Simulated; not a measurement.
Computed with an electronic-structure code, DFT PBE, scalar-relativistic, plane waves, PAW.

Cutoff 420 eV; k points 12×12×12 on the computed 5-atom cell (Γ-centred); Gaussian smearing, width 0.02 eV; no spin polarisation.

```xyz
5
Lattice="-1.6248 1.8774 4.8308 1.6248 -1.7735 4.7892 1.6248 1.7735 -4.7892" Properties=species:S:1:pos:R:3 pbc="T T T"
Li    0.0646   -0.0395    2.4737
Li    0.0646    0.1434    7.1463
Pd   -0.2811    0.0000    0.0000
O     1.7007    0.2415    1.1488
O     0.0759    1.6359    3.6820
```

(1) Is this geometry at equilibrium? Which atom feels the largest force?

(2) Give all forces and the stress.

Answers

(1) It isn't. Atom 3 (Pd) feels (11.73, 0.00, 0.00) eV/Å, 11.733 eV/Å in size.

(2)
```
atom Fx Fy Fz
 Li1   0.076   0.493   0.760
 Li2   0.076  -0.493  -0.760
 Pd3  11.733   0.000   0.000
  O4  -5.942   0.809   6.768
  O5  -5.942  -0.809  -6.768
```
Stress (GPa, compression positive):
```
28.31  0.00  0.00
 0.00  0.81  9.06
 0.00  9.06 26.92
```

Timing: the PBE single point behind this (5 atoms in its input) took 49 s of wall time on one thread (processor not recorded). The program was a development build.
